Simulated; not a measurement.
Input, command and steps of a relaxation.

```yaml
crystal:
  lattice:
    - [4.46, 0.0, 0.0]
    - [0.0, 4.46, 0.0]
    - [0.0, 0.0, 4.46]
  atoms:
    - { symbol: Sc, position: [0.0, 0.0, 0.0] }
    - { symbol: In, position: [0.0, 0.5, 0.5] }
    - { symbol: In, position: [0.5, 0.0, 0.5] }
    - { symbol: In, position: [0.5, 0.5, 0.0] }
basis:
  ecutwfc: 420
kpoints:
  mp_grid: { grid: [10, 10, 10] }
hamiltonian:
  xc: pbesol
scf:
  occupations: { method: gaussian, width: 0.1 }
output:
  forces: true
  stress: true
  eigenvalues: true
relax:
  adjacent_minimum: "off"
  f_tol: 0.005
  max_steps: 80
  cell: { stress_tol: 0.05 }
```

```bash
dft run input.yaml --threads 1 --pin off --max-ram 2560MiB --backend cpu --events-out ev --progress --plain --runs-dir out
```

Level of theory: DFT PBEsol, scalar-relativistic, plane waves, PAW.

Of 4 frames 3 are shown, positions in Å and forces in eV/Å; the SCF threshold varies from step to step. Steps run on the plane waves of an earlier cell, with a Pulay correction in the pressure. The basis is chosen afresh for the last frame, the zero of the energies, and at times for earlier ones too; energy and pressure step there, also at an unchanged geometry.

```xyz
4
Lattice="4.4600 0.0000 0.0000 0.0000 4.4600 0.0000 0.0000 0.0000 4.4600" Properties=species:S:1:pos:R:3:forces:R:3 pbc="T T T" step=1 free_energy_over_end_meV_per_atom=0.14 pressure_GPa=-0.37
Sc    0.0000    0.0000    0.0000    0.0000    0.0000    0.0000
In    0.0000    2.2300    2.2300    0.0000    0.0000    0.0000
In    2.2300    0.0000    2.2300    0.0000    0.0000    0.0000
In    2.2300    2.2300    0.0000    0.0000    0.0000    0.0000
4
Lattice="4.4468 0.0000 0.0000 0.0000 4.4468 0.0000 0.0000 0.0000 4.4468" Properties=species:S:1:pos:R:3:forces:R:3 pbc="T T T" step=2 free_energy_over_end_meV_per_atom=0.00 pressure_GPa=0.22
Sc    0.0000    0.0000    0.0000    0.0000    0.0000    0.0000
In    0.0000    2.2234    2.2234    0.0000    0.0000    0.0000
In    2.2234    0.0000    2.2234    0.0000    0.0000    0.0000
In    2.2234    2.2234    0.0000    0.0000    0.0000    0.0000
4
Lattice="4.4517 0.0000 0.0000 0.0000 4.4517 0.0000 0.0000 0.0000 4.4517" Properties=species:S:1:pos:R:3:forces:R:3 pbc="T T T" step=4 free_energy_over_end_meV_per_atom=0.00 pressure_GPa=0.00
Sc    0.0000    0.0000    0.0000    0.0000    0.0000    0.0000
In    0.0000    2.2258    2.2258    0.0000    0.0000    0.0000
In    2.2258    0.0000    2.2258    0.0000    0.0000    0.0000
In    2.2258    2.2258    0.0000    0.0000    0.0000    0.0000
```

Time: 38 s on 1 thread of Arm Neoverse V1, with other jobs on the host, peak memory 0.42 GiB.